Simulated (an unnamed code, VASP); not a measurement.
# Two plane-wave programs on GaP

```xyz
4
Lattice="3.8417 0.0000 0.0000 -1.9209 3.3270 0.0000 0.0000 0.0000 6.3329" Properties=species:S:1:pos:R:3 pbc="T T T"
Ga    0.0000    2.2180    0.0003
Ga    1.9209    1.1090    3.1668
P     0.0000    2.2180    2.3682
P     1.9209    1.1090    5.5346
```

Measurements of this composition are mostly on another form, of space group No. 216.

Alike in both runs: task relaxation of cell and atoms; functional PBE; k mesh 8 × 8 × 4; occupations fermi-dirac, width 0.05 eV; no spin polarisation.

```csv
,VASP,unnamed code
version,VASP 6.6.1,unnamed code
potentials or method,"VASP PAW PBE potentials, release 54 (Ga, P)",unnamed-code PAW
plane-wave cutoff (eV),580,420
valence electrons in the cell,16,36
```

|  | VASP | unnamed code | unnamed code less VASP |
| --- | --- | --- | --- |
| gap on the k mesh at the Fermi level, each at its own relaxed structure (eV) | 1.29 | 1.29 | -0.001 |
| relaxed volume (Å³/atom) | 21.17 | 20.85 | -0.322 |
| relaxed cell length with the largest relative difference (Å) | 3.901 | 3.881 | -0.0202 |
| energy change over the relaxation (meV/atom) | -11 | -5 | +6.4 |

The two sets of potentials don't hold the same shells in valence.

Caveats: the plane-wave basis is chosen anew once the cell has moved, so the energies of steps on either side of that aren't comparable (unnamed code). A k mesh can miss the band edges. Expect the measured gap to be larger: semilocal functionals such as PBE lack the derivative discontinuity.

How long it took:

- unnamed code: 27 s of wall time on 2 threads of an AMD EPYC (Zen 3), started by `dft run input.yaml --threads 2 --pin off --max-ram 5632MiB --backend cpu --events-out ev --progress --plain --runs-dir out`.

Each time is that of a single run on a shared host, so it is rough. The unnamed code's time covers its whole relaxation, of 4 steps. The unnamed code was a development build.
